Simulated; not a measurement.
How much does the functional matter for the cell of LiAg?

The starting cell is an entry of the Crystallography Open Database (1963):

```
Li Ag
1.0
     3.16800    0.00000    0.00000
     0.00000    3.16800    0.00000
     0.00000    0.00000    3.16800
Li Ag
1 1
Cartesian
  0.0000 0.0000 0.0000
  1.5840 1.5840 1.5840
```

Atoms and cell were relaxed at zero pressure with plane-wave PAW DFT (one set of PAW datasets, made under PBE, for all functionals; 420 eV; 10×10×10 Γ-centred mesh, fermi-dirac occupations of width 0.100 eV; no spin polarisation, no spin-orbit coupling, no dispersion correction), keeping the symmetry (Pm-3m, No. 221).

Question: How do the functionals compare with each other and with the entry?

Answer: The relaxed conventional cells:

| functional | a (Å) | volume (Å³/atom) | formation energy (eV/atom) |
| --- | --- | --- | --- |
| LDA | 3.043 | 14.09 | -0.224 |
| PBEsol | 3.105 | 14.96 | -0.191 |
| PBE | 3.173 | 15.97 | -0.230 |
| the entry | 3.168 | 15.90 | – |

LDA gives the smallest volume and PBE the largest, 13.4 % more, the usual order, since LDA overbinds and PBE's gradient terms loosen the lattice. Against the entry's volume: LDA -11.4 %, PBEsol -5.9 %, PBE +0.5 %. No verdict is drawn from this: the entry is old or was flagged in a check, so the entry may be off as well as the functionals. The formation energies span 0.04 eV an atom, lowest under PBE.

Caveats: each relaxation keeps the start's symmetry, so a distorted cell may lie lower; computed cells are at 0 K with fixed nuclei, while the entry holds thermal expansion, often some tenths of a per cent in volume and more in soft crystals; the relaxed cell lies far from the entry, by an error of the functional or of the entry; formation energies are at zero smearing against the elements' usual phases under the same functional, gases as free molecules, uncorrected.

Timing: 4 timed runs behind this (inputs of 2 atoms) took 3 to 5.3 s of wall time each, on 2 threads of Intel Xeon Platinum 8488C (Sapphire Rapids). Launch command: `dft run input.yaml --threads 2 --pin off --max-ram 5632MiB --backend cpu --events-out ev --progress --plain --runs-dir out`. The hosts were shared with other jobs. The program was a development build.
